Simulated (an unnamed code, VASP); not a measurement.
**MgSi: VASP beside the unnamed code**

The input INCAR:

```
SYSTEM = MgSi
ALGO = Fast
EDIFF = 1E-7
ENCUT = 520
GGA = PS
ISIF = 2
ISMEAR = 0
LASPH = .TRUE.
LCHARG = .TRUE.
LELF = .TRUE.
LREAL = .FALSE.
LVHAR = .TRUE.
LWAVE = .FALSE.
NBANDS = 10
NELM = 100
PREC = Accurate
SIGMA = 0.15
```

The input KPOINTS:

```
k-points
0
G
  16 16 12
  0 0 0
```

The input POSCAR:

```
MgSi
1.0
    2.9083940000      0.0000000000     -0.0872518200
    0.0000000000      2.9083940000      0.0000000000
   -0.1231028100      0.0000000000      4.1034270000
Mg Si
1 1
Direct
    0.0000000000      0.0000000000      0.0000000000
    0.5000000000      0.5000000000      0.5000000000
```

Input for the unnamed code:

```yaml
crystal:
  lattice:
    - [2.908394, 0.0, -0.08725182]
    - [0.0, 2.908394, 0.0]
    - [-0.12310281, 0.0, 4.103427]
  atoms:
    - { symbol: Mg, position: [0.0, 0.0, 0.0] }
    - { symbol: Si, position: [0.5, 0.5, 0.5] }
basis:
  ecutwfc: 420
kpoints:
  mp_grid: { grid: [16, 16, 12] }
hamiltonian:
  xc: pbesol
scf:
  occupations: { method: gaussian, width: 0.15 }
output:
  forces: true
  stress: true
  eigenvalues: true
```

Change from the starting cell: strain -0.0600 x Voigt [0, 0, 0, 0, 1, 0], atoms carried along.

Alike in both runs: task single point; functional PBEsol; k mesh 16 × 16 × 12; occupations gaussian, width 0.15 eV; no spin polarisation.

|  | VASP | unnamed code |
| --- | --- | --- |
| version | VASP 6.6.1 | unnamed code |
| potentials or method | VASP PAW PBE potentials, release 64 (Mg, Si) | scalar-relativistic, plane waves, PAW |
| plane-wave cutoff (eV) | 520 | 420 |
| valence electrons in the cell | 6 | 14 |

```tsv
	VASP	unnamed code	unnamed code less VASP
gap on the k mesh at the Fermi level (eV)	none	none	-
pressure (GPa)	-1.3	-1.3	+0.03
largest component of the traceless stress (GPa)	1.44	1.41	-0.025
```

A gap of «none» marks a metal or a gap that the smearing closes. The two sets of potentials don't hold the same shells in valence.

Caveats: the PAW data sets were made with another functional, which shifts forces and pressure a little (VASP).

Cost of the runs:

|  | VASP | unnamed code |
| --- | --- | --- |
| wall time | not given | 26 s |
| run on | 1 core | 1 thread |
| processor | Intel Xeon 6975P-C (Granite Rapids) | Arm Neoverse N1 |
| launch command | `mpirun -np 1 vasp_std > vasp.out` | `dft run input.yaml --threads 1 --pin off --max-ram 1228MiB --backend cpu --events-out ev --progress --plain --runs-dir out` |

Each time is that of a single run on a shared host, so it is rough. A time includes anything else that the run computed. The unnamed code was a development build. These times show the scale of the cost.
